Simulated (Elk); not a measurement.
The system is PbS (Galena).

```
CELL_PARAMETERS angstrom
0.00000 2.96575 2.96575
2.96575 0.00000 2.96575
2.96575 2.96575 0.00000
ATOMIC_POSITIONS crystal
Pb 0.00000 0.00000 0.00000
S 0.50000 0.50000 0.50000
```

Program: Elk 11.2.3 (patched build). Alike in all runs: cell as given; k mesh 8 × 8 × 8; smearing fermi-dirac 0.05 eV.

Order these runs on this cell by their band gap on the k mesh, lowest first.
A. level TB-mBJ; potentials or basis APW+lo; spin off; tasks [0, 21]; muffin-tin radii Pb 2.8, S 2.2 bohr; gmaxvr 14; lmaxapw 9; rgkmax 8
B. level TB-mBJ; potentials or basis APW+lo; spin SOC, no magnetisation; tasks [0, 21]; muffin-tin radii Pb 2.8, S 2.2 bohr; gmaxvr 14; lmaxapw 9; rgkmax 8
C. level PBE; potentials or basis APW+lo converged; spin off; tasks [0, 33, 43, 53]; muffin-tin radii S 2.2, Pb 2.8 bohr; gmaxvr 20; lmaxapw 10; nxlo 2; rgkmax 10
D. level LDA; potentials or basis APW+lo; spin SOC, no magnetisation; tasks [0, 21, 33, 43, 53]; muffin-tin radii Pb 2.8, S 2.2 bohr; gmaxvr 14; lmaxapw 9; rgkmax 8

D (0.06 eV), C (0.36 eV), B (0.66 eV), A (1.00 eV).

Caveats: spin-orbit coupling is left out, which as a rule narrows the gap of such compounds by several tenths of an eV (some runs); this is a model potential without an energy functional, so only levels have meaning (some runs); spin-orbit coupling enters by a second variation, which tends to give splittings of heavy p shells too low and no reliable volumes (some runs).

A k mesh can miss the band edges.

Not every run made on this cell is shown here.

Wall-clock times with 2 atoms in the input: PBE single point, 37 s; LDA band structure with spin-orbit coupling, 61 s; TB-mBJ band structure, 2.3 min; TB-mBJ band structure with spin-orbit coupling, 8.4 min. They ran on 4 threads of Arm Neoverse V1 or Arm Neoverse V2. Launch command: `OMP_NUM_THREADS=4 elk`. Each time covers all that its run computed. The hosts were shared with other jobs, which can slow a run.
